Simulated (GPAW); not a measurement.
KI:

```xyz
2
Lattice="4.2912 0.0000 0.0000 0.0000 4.2912 0.0000 0.0000 0.0000 4.2912" Properties=species:S:1:pos:R:3 pbc="T T T"
I     2.1456    2.1456    2.1456
K     0.0000    0.0000    0.0000
```

Measurements of this composition are mostly on another form, of space group No. 225.

- Program: GPAW 26.7.0
- Task: single point
- Functional: PBE
- Potentials or basis: GPAW PAW data sets (gpaw-data 1.2.1)
- Cutoff: 600 eV
- Basis: pw
- k mesh: 6 × 6 × 6
- Occupations: fermi-dirac, width 0.05 eV
- Spin: no spin polarisation

On this cell: pressure 0.5 GPa; largest force zero by symmetry; band gap on the k mesh 3.34 eV, indirect (least direct gap 3.70 eV).

The same run follows on a disturbed copy (atoms moved at random, drawn with an rms of 0.05 Å):

```
CELL_PARAMETERS angstrom
4.29120 0.00000 0.00000
0.00000 4.29120 0.00000
0.00000 0.00000 4.29120
ATOMIC_POSITIONS crystal
I 0.50744 0.48678 0.49268
K 0.00179 0.00692 0.00960
```

**Question.** What changes?

**Answer.** The energy moves by +1.9 meV/atom; pressure 0.5 GPa; largest force 0.067 eV/Å; band gap on the k mesh 3.35 eV, indirect (least direct gap 3.71 eV).

Forces on the atoms (eV/Å):
```
I   -0.014  0.050  0.042
K    0.014 -0.050 -0.042
```

Caveats: spin-orbit coupling is left out, which moves the levels of the heavy elements.

A k mesh can miss the band edges.

Of two timed runs behind this (PBE single point; inputs of 2 atoms), the shorter took 12 s of wall time and the longer 53 s, on one thread of Arm Neoverse V1. The hosts were shared, so the times are rough.
